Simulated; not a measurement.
Crystal: Ti2Sn.

```
CELL_PARAMETERS angstrom
4.65300 0.00000 0.00000
-2.32650 4.02962 0.00000
0.00000 0.00000 5.70000
ATOMIC_POSITIONS crystal
Sn 0.66667 0.33333 0.75000
Sn 0.33333 0.66667 0.25000
Ti 0.00000 0.00000 0.50000
Ti 0.00000 0.00000 0.00000
Ti 0.66667 0.33333 0.25000
Ti 0.33333 0.66667 0.75000
```

Base run:

* Program: an electronic-structure code
* Functional: PBEsol
* Potentials or basis: all-electron LAPW, scalar-relativistic
* Cutoff: 245 eV
* Density cutoff: 982 eV
* Basis error allowed: 0.002 eV/atom
* k mesh: 7 × 7 × 5
* Occupations: fermi-dirac, width 0.05 eV
* Spin: no spin polarisation

Its results: pressure -0.5 GPa.

Q: The run is repeated on the same cell with these changes: functional from PBEsol to LDA. What comes out?

A: Pressure -4.4 GPa.

LDA binds more tightly than PBEsol, so the same cell stands under less pressure.

Not every run made on this cell is shown here.

Wall-clock times with 6 atoms in the input: PBEsol band structure, 18 s; LDA band structure, 22 s. They ran on 4 threads of AMD EPYC 7R43 (Zen 3). The times give a sense of scale, and aren't a controlled comparison. The hosts were shared, and the program was a development build.
